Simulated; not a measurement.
CsCa2Ta3O10 — quadrupolar parameters

The cell is a COD entry whose atoms were relaxed with PBE, the cell held.

```
Cs Ca Ta O
1.0
     3.86590    0.00000    0.00000
     0.00000    3.86590    0.00000
     0.00000    0.00000   15.25380
Cs Ca Ta O
1 2 3 10
Direct
  0.50000 0.50000 0.50000
  0.50000 0.50000 0.14877
  0.50000 0.50000 0.85123
  0.00000 0.00000 0.00000
  0.00000 0.00000 0.28145
  0.00000 0.00000 0.71855
  0.00000 0.50000 0.25197
  0.50000 0.00000 0.25197
  0.00000 0.50000 0.74803
  0.50000 0.00000 0.74803
  0.00000 0.00000 0.12879
  0.00000 0.00000 0.87121
  0.00000 0.00000 0.39859
  0.00000 0.00000 0.60141
  0.00000 0.50000 0.00000
  0.50000 0.00000 0.00000
```

Atom numbers follow the list; atoms alike are taken as one site, whose name carries the number of the first.

Computed with an electronic-structure code: DFT, PBE, plane waves and PAW, scalar-relativistic, 420 eV cutoff, Γ-centred 5×5×2 k-points, Fermi–Dirac smearing 0.02 eV.

C_Q = eQV_zz/h, which is 24.18 MHz for Q = 1 b and V_zz = 10²¹ V/m²; η = (V_xx − V_yy)/V_zz. Directions are in the Cartesian axes of the cell vectors above, for the atom listed; none is given where the gradient is under 0.02 or η is above 0.95.

```csv
site,first atom,first shell,V_zz (10²¹ V/m²),η,"direction of V_zz (x, y, z)"
Cs,1,8 O at 3.14 Å,4.08,0.00,0.00 0.00 1.00
Ca,2,12 O at 2.49–2.98 Å,1.21,0.00,0.00 0.00 1.00
Ta4,4,6 O at 1.93–1.96 Å,0.52,0.00,0.00 0.00 1.00
Ta5,5,5 O at 1.79–1.98 Å,-3.89,0.00,0.00 0.00 1.00
O7,7,"2 Ta at 1.98 Å, angle 154°; also 2 Ca at 2.49 Å",-2.78,1.00,–
O11,11,"2 Ta at 1.96–2.33 Å, angle 180°; also 4 Ca at 2.75 Å",-0.29,0.00,0.00 0.00 1.00
O13,13,1 Ta at 1.79 Å; also 4 Cs at 3.14 Å,-4.13,0.00,0.00 0.00 1.00
O15,15,"2 Ta at 1.93 Å, angle 180°; also 4 Ca at 2.98 Å",0.69,0.04,1.00 0.00 0.00
```

An axis of threefold or higher order runs through Cs, Ca, Ta4, Ta5, O11 and O13, so V_zz lies along it and η is zero.

At this cell the PBE pressure is 7 GPa, so with PBE the cell would grow if it were relaxed. Without spin–orbit coupling the gradients at and beside Ta can be off by some per cent, at some sites by more. With these PAW files V_zz is typically within 2 to 3 % of all-electron values, but misses above 10 % occur on Ta. The database entry as given showed forces above 3 eV/Å or a pressure above 30 GPa, though relaxing it moves no atom far. Where η is near 1 the sign of V_zz means little.

Timing: the run behind this (16 atoms in its input) took 74 s of wall time on one thread of Arm Neoverse V1. Command: `dft run input.yaml --threads 1 --pin off --max-ram 2560MiB --backend cpu --events-out ev --progress --plain --runs-dir out`. The host was shared, and the program was a development build.
